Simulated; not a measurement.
# AlGaN2: moving Ga off its site

AlGaN2, P-4m2, a = 3.141 Å, c = 4.424 Å (as given, not relaxed at this level: -5.0 GPa, forces to 0.20 eV/Å). The structure is a Materials Project entry; whether it is the stable form wasn't checked. The program: LDA, PAW, 420 eV, Γ-centred 8×8×6 mesh on 4 atoms, Gaussian smearing 0.05 eV; no spin polarisation.

```
Al Ga N
1.0
     3.14088    0.00000    0.00000
     0.00000    3.14088    0.00000
     0.00000    0.00000    4.42384
Al Ga N
1 1 2
Direct
  0.50000 0.50000 0.50000
  0.00000 0.00000 0.00000
  0.50000 0.00000 0.73826
  0.00000 0.50000 0.26174
```

Atom 2 (Ga) moves by x along the unit vector (-0.805, 0.000, -0.593), with its periodic images; all else is held. y is the free energy of the cell over the start, F the force along the path summed over the moved atoms.

| x (Å) | y (meV) | F (eV/Å) |
| --- | --- | --- |
| -0.200 | ? | ? |
| -0.150 | 147.5 | 1.80 |
| -0.100 | 69.4 | 1.31 |
| -0.050 | 18.4 | 0.71 |
| 0.000 | 0.0 | 0.00 |
| 0.050 | 20.7 | -0.86 |
| 0.100 | 88.5 | -1.88 |
| 0.150 | 212.7 | -3.12 |
| 0.175 | 299.6 | -3.84 |
| 0.200 | 405.1 | -4.62 |

Q: Fit y = c2 x² + c3 x³ + c4 x⁴ to the energies of the other rows, give the force constant, and predict energy and force of the missing row.

A: Least squares on the rows shown. y = 7773.8 x² + 9663.3 x³ + 10468 x⁴. The force constant is 2 c2 = 15.5 eV/Å², for the cell as given, at -5.0 GPa (for all images moving together, not for a lone atom). The force −dy/dx at the missing row is 2.28 eV/Å (computed 2.21). At x = -0.200 the fit asked for gives 250.4 meV. The run gave 248.3 meV, so the fit is 2.1 meV too high, a small miss on the scale of the series.

Run times: 10 of the runs behind this (LDA single point; inputs of 4 atoms) needed 10 to 17 s of wall time each (median 14 s), on one thread of AMD EPYC (Zen 3) or Intel Xeon at 2.5 GHz (Skylake/Cascade Lake). Launch command: `dft run input.yaml --threads 1 --pin off --max-ram 2560MiB --backend cpu --events-out ev --progress --plain --runs-dir out`. The hosts were shared with other jobs. The program was a development build.
